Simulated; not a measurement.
**Relaxing Cs₂P₃**

All numbers below come from DFT PBE, scalar-relativistic, plane waves, PAW.

The start is a database structure of Cs₂P₃, space group Fmmm (No. 69).

Input of the last, converged step (default PAW datasets):

```yaml
crystal:
  lattice:
    - [0.0, 4.986, 7.4995]
    - [4.719, 0.0, 7.4995]
    - [4.719, 4.986, 0.0]
  atoms:
    - { symbol: Cs, position: [0.25, 0.25, 0.25] }
    - { symbol: Cs, position: [0.75, 0.75, 0.75] }
    - { symbol: Cs, position: [0.71227, 0.28773, 0.71227] }
    - { symbol: Cs, position: [0.28773, 0.71227, 0.28773] }
    - { symbol: P, position: [0.733, 0.1246, 0.267] }
    - { symbol: P, position: [0.8754, 0.267, 0.1246] }
    - { symbol: P, position: [0.267, 0.8754, 0.733] }
    - { symbol: P, position: [0.1246, 0.733, 0.8754] }
    - { symbol: P, position: [0.8565, 0.8565, 0.1435] }
    - { symbol: P, position: [0.1435, 0.1435, 0.8565] }
basis:
  ecutwfc: 420
kpoints:
  mp_grid: { grid: [6, 6, 6] }
hamiltonian:
  xc: pbe
scf:
  occupations: { method: gaussian, width: 0.02 }
output:
  forces: true
  stress: true
  eigenvalues: true
relax:
  adjacent_minimum: "off"
  f_tol: 0.01
  max_steps: 80
  cell: { stress_tol: 0.05 }
```

Launched as:

```bash
dft run input.yaml --threads 1 --pin off --max-ram 2560MiB --backend cpu --events-out ev --progress --plain --runs-dir out
```

It took 3.8 min on 1 thread of Intel(R) Xeon(R) Platinum 8488C (Sapphire Rapids), on a shared host, peak memory 0.95 GiB.

The program printed at the end:

```
SCF converged after 6 iterations
Free energy (F): -27222.156260 eV
Harris-Foulkes:  -27222.156260 eV  (|F-HF|=7.28e-12)
Internal energy: -27222.156260 eV  (E = F + TS)
E sigma→0 (E₀):  -27222.156260 eV
Fermi energy:    5.513615 eV
--- Per-component energies (eV) ---
  E_band       = -240.600852
  E_kinetic    = 990.510413
  E_local      = -1781.901410  (includes V_loc(G=0)·N_el)
  E_nonlocal   = 323.305559
  E_hartree    = 613.188610
  E_xc         = -1066.882661
  E_vxc        = -871.112659  (∫ρ·V_xc dr)
  E_paw        = -23682.615223  (= ΣΔE_a)
  E_vpaw       = -127.780010  (= ΣTr[D̂ρ^β])
  E_aug_tail   = 0.000013  (compensation charges beyond the density's cutoff)
  E_ewald      = -2617.761561
  E_smearing   =  0.000000  (= −TS)
  E_closure    = 0.000000  (closes the sum)
  Σ components = -27222.156260   (vs F -27222.156260, Δ=0.00e0)
--- Forces (eV/Å), atoms counted from 1 ---
  atom   1  Cs     0.00000000     0.00000000     0.00000000
  atom   2  Cs     0.00000000     0.00000000     0.00000000
  atom   3  Cs     0.00000000    -0.00194421     0.00000000
  atom   4  Cs     0.00000000     0.00194421     0.00000000
  atom   5  P     -0.00182118     0.00000000     0.00075298
  atom   6  P     -0.00182118     0.00000000    -0.00075298
  atom   7  P      0.00182118     0.00000000    -0.00075298
  atom   8  P      0.00182118     0.00000000     0.00075298
  atom   9  P      0.00000000     0.00000000     0.00324180
  atom  10  P      0.00000000     0.00000000    -0.00324180
  max |Σ_I F_I| component: 1.52e-18 eV/Å
--- Stress (GPa, compression-positive) ---
       -0.002489       0.000000       0.000000
        0.000000       0.015745       0.000000
        0.000000       0.000000       0.015504
  P = ⅓ Tr σ = 0.0096 GPa (0.096 kbar)
--- Relaxed structure (4 steps of the walk, 4 accepted, 1 SCFs on fresh bases) ---
  F+E_penalty+E_count = -27222.15625989 eV   max|allowed force component| = 3.242e-3 eV/Å   (the final SCF, on the basis selected at the relaxed cell)
  cell:  # Å, volume = 372.4902 Å³
    - [0.0, 5.076795, 7.661681]
    - [4.788187, 0.0, 7.661681]
    - [4.788187, 5.076795, 0.0]
  atoms:
    - { symbol: Cs, position: [0.250000, 0.25, 0.250000] }
    - { symbol: Cs, position: [0.750000, 0.750000, 0.750000] }
    - { symbol: Cs, position: [0.718744, 0.281256, 0.718744] }
    - { symbol: Cs, position: [0.281256, 0.718744, 0.281256] }
    - { symbol: P, position: [0.733132, 0.125209, 0.266868] }
    - { symbol: P, position: [0.874791, 0.266868, 0.125209] }
    - { symbol: P, position: [0.266868, 0.874791, 0.733132] }
    - { symbol: P, position: [0.125209, 0.733132, 0.874791] }
    - { symbol: P, position: [0.857629, 0.857629, 0.142371] }
    - { symbol: P, position: [0.142371, 0.142371, 0.857629] }
```

Total energies depend on the potentials used, so only differences within one code and one set of settings carry meaning.

The result has space group Fmmm (No. 69). Around Cs on Wyckoff site f (2 atoms of the primitive cell) lie 8 P at 3.77–3.86 Å; Cs on Wyckoff site h (2 atoms of the primitive cell) is coordinated by 6 P at 3.59 Å and 4 P at 3.82 Å; P on Wyckoff site n (4 atoms of the primitive cell) has 2 P at 2.17 Å; P on Wyckoff site i (2 atoms of the primitive cell) has 2 P at 2.17 Å.

Against the elements it lies at -0.506 eV/atom. Formation energies are uncorrected and refer to the elements' standard structures at the same level.

Symmetry constrained the relaxation, so the result can be a saddle point.